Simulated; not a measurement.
Density of states of SrZn2As2 (P-3m1, a = 4.132 Å, b = 4.132 Å, c = 7.099 Å, α = 90.00°, β = 90.00°, γ = 120.00°), in states per eV and primitive cell, averaged over bins of 0.4 eV. Level of theory: DFT LDA, scalar-relativistic, plane waves, PAW.

Cutoff 420 eV; k points 12×12×6 on the computed 5-atom cell (Γ-centred); Gaussian smearing, width 0.01 eV; no spin polarisation.

The cell is relaxed at this level. The states (both spins) are summed by tetrahedra on a 18×18×9 mesh at the self-consistent density. Energies are bin centres; the table starts no lower than −8 eV and ends at 6 eV, or lower where the solved bands end.

The gap is 0.32 eV at this level, with the zero inside it.

```
E − E_F (eV) total Zn 3d As 4p Zn 4s Sr 5s
       -7.75  33.87  32.42   1.01   0.26   0.04
       -7.35  16.13  15.40   0.17   0.08   0.05
       -6.95   0.00   0.00   0.00   0.00   0.00
       -6.55   0.00   0.00   0.00   0.00   0.00
       -6.15   0.06   0.00   0.03   0.02   0.00
       -5.75   1.47   0.09   0.83   0.47   0.03
       -5.35   2.72   0.22   1.45   0.77   0.06
       -4.95   3.20   0.26   1.74   0.69   0.08
       -4.55   1.27   0.08   0.74   0.24   0.02
       -4.15   0.76   0.03   0.54   0.11   0.02
       -3.75   0.95   0.03   0.72   0.09   0.03
       -3.35   1.84   0.05   1.44   0.08   0.08
       -2.95   3.98   0.10   3.31   0.08   0.08
       -2.55   2.59   0.09   2.12   0.05   0.05
       -2.15   2.99   0.11   2.46   0.05   0.05
       -1.75   3.73   0.14   3.13   0.04   0.05
       -1.35   2.71   0.11   2.32   0.02   0.02
       -0.95   1.24   0.05   1.06   0.01   0.01
       -0.55   0.45   0.02   0.39   0.00   0.00
       -0.15   0.04   0.00   0.04   0.00   0.00
        0.25   0.04   0.00   0.00   0.03   0.00
        0.65   0.71   0.01   0.10   0.17   0.02
        1.05   1.42   0.01   0.19   0.26   0.05
        1.45   2.17   0.01   0.27   0.40   0.12
        1.85   2.96   0.01   0.37   0.61   0.26
        2.25   3.16   0.01   0.44   0.64   0.23
        2.65   3.18   0.01   0.47   0.66   0.14
        3.05   3.54   0.01   0.45   0.61   0.17
        3.45   3.19   0.01   0.27   0.29   0.19
        3.85   3.32   0.01   0.23   0.22   0.17
        4.25   3.71   0.01   0.24   0.18   0.12
        4.65   3.64   0.01   0.27   0.20   0.14
        5.05   2.73   0.00   0.17   0.12   0.10
        5.45   4.30   0.00   0.19   0.11   0.17
```

The columns after the total are the main Löwdin projections on the occupied valence shells of the potentials; 2 others are left out. The rest of the total lies in those, in shells that are empty in the free atom, which aren't projected, and between the atoms.

Whether SrZn2As2 exists in this form wasn't checked.

Cost: 4 timed runs behind this took 0.62 to 59 s of wall time each, on 2 to 4 threads of Arm Neoverse V2 (where recorded). Of these: LDA single point, 59 s on 2 threads. Launch command of the longest: `dft run input.yaml --threads 2 --pin off --max-ram 5120MiB --backend cpu --events-out ev --progress --plain --runs-dir out`. Some hosts were shared, so the times are rough. The program was a development build.
